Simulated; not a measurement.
CuO:

```
Cu O
1.0
     1.99097   -2.15355    0.00000
     1.99097    2.15355    0.00000
     0.00000    0.00000    5.15593
Cu O
2 2
Direct
  0.50000 0.00000 0.00000
  0.00000 0.50000 0.50000
  0.50000 0.50000 0.25000
  0.50000 0.50000 0.75000
```

Measurements of this composition are mostly on another form, of space group No. 15.

Base run:

```yaml
Program: an electronic-structure code
Functional: r2SCAN
Potentials_or_basis: built-in PAW
Cutoff: "500 eV (not typed: the program's choice for these potentials)"
k_mesh: 9 × 9 × 5
Occupations: fermi-dirac, width 0.05 eV
Spin: no spin polarisation
```

Its results: band gap on the k mesh none (metal or under the smearing width); pressure -4.9 GPa.

Question: The run is repeated on the same cell with these changes: functional from r2SCAN to LDA; cutoff from 500 eV (not typed: the program's choice for these potentials) to 420 eV (not typed: the program's choice for these potentials). What comes out?

Answer: Band gap on the k mesh none (metal or under the smearing width); pressure -12.2 GPa.

Caveats: the run has no spin polarisation; semilocal functionals often make such compounds metallic where correlation or magnetic order opens a gap, which also shifts bond lengths; the PAW data sets come from PBE, with cores solved anew for the run's functional, which leaves a small shift of forces and pressure.

Wall times with 4 atoms in the input: LDA band structure, 7.5 s; r2SCAN band structure, 13 s. They ran on 2 threads of Arm Neoverse V2. Launch command: `dft run input.yaml --threads 2 --pin off --max-ram 5632MiB --backend cpu --events-out ev --progress --plain --runs-dir out`. This isn't a like-for-like benchmark. The hosts were shared, and the program was a development build.
